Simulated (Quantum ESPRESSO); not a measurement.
The system is AlP.

```
P Al
1.0
     0.00000    2.72550    2.72550
     2.72550    0.00000    2.72550
     2.72550    2.72550    0.00000
P Al
1 1
Direct
  0.75000 0.75000 0.75000
  0.00000 0.00000 0.00000
```

```yaml
Program: Quantum ESPRESSO 7.5
Task: phonons
Functional: PBE
Potentials_or_basis: PseudoDojo 0.5 SR PBE stringent
Cutoff: 599 eV
Density_cutoff: 2395 eV
k_mesh: 6 × 6 × 6, shifted
Occupations: fermi-dirac, width 0.05 eV
Spin: no spin polarisation
Mixing_beta: 0.5
Most_SCF_iterations: 120
SCF_threshold: 4e-10 Ry
```

The cell and the atoms were relaxed first, to 20.87 Å³/atom (a = 3.894 Å, b = 3.894 Å, c = 3.894 Å, α = 60.00°, β = 60.00°, γ = 60.00°), and the response was taken there.

The first run showed a gap, so the response started from a second, tighter run with fixed occupations.

**Question.** What is the highest optical frequency at the zone centre, leaving out the macroscopic field of polar modes?

**Answer.** 428 cm⁻¹, a mode of symmetry T2 (IR and Raman). With the field the highest mode lies at 483 cm⁻¹.

Optical modes at Γ, degenerate ones joined, polar ones without the macroscopic field:
| cm⁻¹ | components | symmetry | active in | IR intensity, summed ((D/Å)²/amu) |
| --- | --- | --- | --- | --- |
| 428 | 3 | T2 | IR and Raman | 23.78 |

Zone-centre frequencies without and with the macroscopic field along z (cm⁻¹):
```csv
,optical modes in rising order
without,428 428 428
with the field,428 428 483
```

Born effective charge tensors (e):
atom 1, P
```
-2.23  0.00  0.00
 0.00 -2.23  0.00
 0.00  0.00 -2.23
```
atom 2, Al
```
2.23 0.00 0.00
0.00 2.23 0.00
0.00 0.00 2.23
```

Electronic dielectric tensor:
```
8.13 0.00 0.00
0.00 8.13 0.00
0.00 0.00 8.13
```

Static dielectric tensor, electrons and zone-centre modes:
```
10.33  0.00  0.00
 0.00 10.33  0.00
 0.00  0.00 10.33
```

Run time: the PBE phonon run behind this took 70 s on one thread of Arm Neoverse V1. The host was shared, so the time is rough.
